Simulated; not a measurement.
# Relaxing AgAu

Method: DFT PBEsol, scalar-relativistic, plane waves, PAW. Run with 420 eV cutoff, 10×10×8 k-mesh, Gaussian smearing of 0.10 eV, no spin polarisation.

What was changed: 3 of 6 Ag sites taken by Au, cell and atoms relaxed.

Spin–orbit coupling is left out, which can shift energies with elements as heavy as these.

Command:

```bash
dft run input.yaml --threads 1 --pin off --max-ram 2560MiB --backend cpu --events-out ev --progress --plain --runs-dir out
```

Input:

```yaml
crystal:
  lattice:
    - [4.0691396761, -2.0345698381, 2.0345698381]
    - [2.0345698381, -4.0691396761, -2.0345698381]
    - [4.0691396761, 2.0345698381, -2.0345698381]
  atoms:
    - { symbol: Au, position: [0.1666666667, 0.6666666667, 0.5] }
    - { symbol: Ag, position: [0.6666666667, 0.6666666667, 0.0] }
    - { symbol: Ag, position: [0.8333333333, 0.3333333333, 0.5] }
    - { symbol: Au, position: [0.3333333333, 0.3333333333, 0.0] }
    - { symbol: Au, position: [0.5, 0.0, 0.5] }
    - { symbol: Ag, position: [0.0, 0.0, 0.0] }
basis:
  ecutwfc: 420
kpoints:
  mp_grid: { grid: [10, 10, 8] }
hamiltonian:
  xc: pbesol
scf:
  occupations: { method: gaussian, width: 0.1 }
output:
  forces: true
  stress: true
  eigenvalues: true
  write_density: true
  write_potential: true
  elf: true
  volumetric_format: npy
relax:
  adjacent_minimum: "off"
  f_tol: 0.015
  max_steps: 60
  cell: { stress_tol: 0.15 }
```

F is the free energy. Steps run on the plane waves of an earlier cell, but the last one, and at times one on the way, on a freshly chosen basis, so a repeated geometry can differ a little in energy.

Steps:

| step | F − F(1) (eV) | largest force component (eV/Å) | V (Å³/atom) | P (GPa) |
| --- | --- | --- | --- | --- |
| 1 | 0.0000 | 0.023 | 16.844 | -0.35 |
| 2 | 0.0002 | 0.014 | 16.735 | 0.61 |
| 3 | -0.0005 | 0.001 | 16.804 | 0.00 |
| 4 | -0.0004 | 0.001 | 16.804 | 0.00 |

Relaxed structure:

```xyz
6
Lattice="4.0640 -2.0321 2.0321 2.0320 -4.0676 -2.0355 4.0645 2.0326 -2.0326" Properties=species:S:1:pos:R:3 pbc="T T T"
Au    4.0642   -2.0340   -2.0346
Ag    4.0640   -4.0694   -0.0051
Ag    6.0962   -2.0330   -0.0014
Au    2.0320   -2.0332   -0.0011
Au    4.0642    0.0002   -0.0003
Ag    0.0000    0.0029    0.0029
```

The structure is monoclinic, space group C2/m (No. 12). Conventional cell: a = 4.977 Å, b = 8.631 Å, c = 4.978 Å, α = 90.00°, β = 109.46°, γ = 90.00°. Au (site symmetry 2) is surrounded by 7 Ag at 2.87 to 2.88 Å and 5 Au at 2.87 to 2.88 Å. Ag (site symmetry 2) has 5 Ag at 2.87 to 2.89 Å and 7 Au at 2.87 to 2.88 Å as nearest neighbours. Ag (site symmetry 2/m) is surrounded by 8 Au at 2.87 to 2.88 Å and 4 Ag at 2.88 Å. Au (site symmetry 2/m) is surrounded by 8 Ag at 2.87 to 2.88 Å and 4 Au at 2.87 Å.

The run converged. It took 4.4 min on 1 thread of Intel(R) Xeon(R) Platinum 8375C CPU @ 2.90GHz (Ice Lake) (shared host), peak memory 1.3 GiB.